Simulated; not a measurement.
CaF$_{2}$ (P4/mmm), a sublattice moved along a line

Method: DFT PBE, scalar-relativistic, plane waves, PAW. The runs took a 420 eV cutoff, a Γ-centred 6×6×8 mesh and Gaussian smearing (0.05 eV). No spin polarisation. Energies are free energies at this smearing, counted from the undisturbed cell; pressure is positive in compression.

The undisturbed cell (as given, not relaxed at this level; it stands at -0.2 GPa; this form isn't the usual structure):

```xyz
3
Lattice="3.7496 0.0000 0.0000 0.0000 3.7496 0.0000 0.0000 0.0000 3.0229" Properties=species:S:1:pos:R:3 pbc="T T T"
Ca    0.0000    0.0000    1.5114
F     0.0000    1.8748    0.0000
F     1.8748    0.0000    0.0000
```

Every F atom is moved by x along the Cartesian unit vector (1.000, 0.000, 0.000); the cell and all other atoms stay fixed.

```
  x (Å)  ΔE (meV/cell) force along x on the moved atoms (eV/Å) pressure (GPa) gap on the mesh (eV)
-0.2000           51.2                                     0.56             1.0                  5.32
-0.1000           11.9                                     0.24             0.1                  5.20
 0.0000            0.0                                     0.00            -0.2                  5.16
 0.0250            0.7                                    -0.06            -0.2                  5.16
 0.0500              ?                                        ?            -0.1                  5.17
 0.0750            6.6                                    -0.18             0.0                  5.18
 0.1250           18.9                                    -0.31             0.3                  5.22
 0.1500           27.7                                    -0.39             0.5                  5.25
 0.1750           38.4                                    -0.47               ?                     ?
```

By symmetry 0.2000 repeats -0.2000, -0.1500 repeats 0.1500, 0.1000 repeats -0.1000, -0.0500 repeats 0.0500 in energy; the slope of the energy along the path changes sign there.

(1) Give the withheld values.

Results:

(1) ΔE (meV/cell) at x (Å) = 0.0500: 2.9; force along x on the moved atoms (eV/Å) at x (Å) = 0.0500: -0.12; pressure (GPa) at x (Å) = 0.1750: 0.7; gap on the mesh (eV) at x (Å) = 0.1750: 5.29.

Cost: 9 of the runs behind this (PBE single point; inputs of 3 atoms) needed 1.8 to 6 s of wall time each (median 4.7 s), on one thread (processor not recorded). The program was a development build.
